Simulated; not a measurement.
Input and command of a plane-wave DFT calculation:

```yaml
crystal:
  lattice:
    - [0.0, 3.365, 3.365]
    - [3.365, 0.0, 3.365]
    - [3.365, 3.365, 0.0]
  atoms:
    - { symbol: Ti, position: [0.125, 0.125, 0.125] }
    - { symbol: Ti, position: [0.625, 0.125, 0.125] }
    - { symbol: Ti, position: [0.125, 0.125, 0.625] }
    - { symbol: Ti, position: [0.125, 0.625, 0.125] }
    - { symbol: Co, position: [0.5, 0.5, 0.5], spin: 0.59 }
    - { symbol: Co, position: [0.75, 0.75, 0.75], spin: 0.59 }
basis:
  ecutwfc: 420
kpoints:
  mp_grid: { grid: [10, 10, 10] }
hamiltonian:
  xc: pbe
scf:
  occupations: { method: gaussian, width: 0.1 }
output:
  forces: true
  stress: true
  eigenvalues: true
  populations: true
  write_density: true
  write_potential: true
  elf: true
  volumetric_format: npy
magnetization:
  spin_polarized: true
```

```bash
dft run input.yaml --threads 1 --pin off --max-ram 2560MiB --backend cpu --events-out ev --progress --plain --runs-dir out
```

Processor: Intel(R) Xeon(R) Processor @ 2.50GHz (Skylake/Cascade Lake), 1 thread, on a host shared with other jobs.

Problem. How long does it run, and how much memory does it take?

Solution. About 87 s on 1 thread of Intel(R) Xeon(R) Processor @ 2.50GHz (Skylake/Cascade Lake), with other jobs on the host, peak memory 0.61 GiB. It solves 50 bands at 47 k points (the mesh reduced by symmetry) with about 1459 plane waves, in 15 SCF iterations.
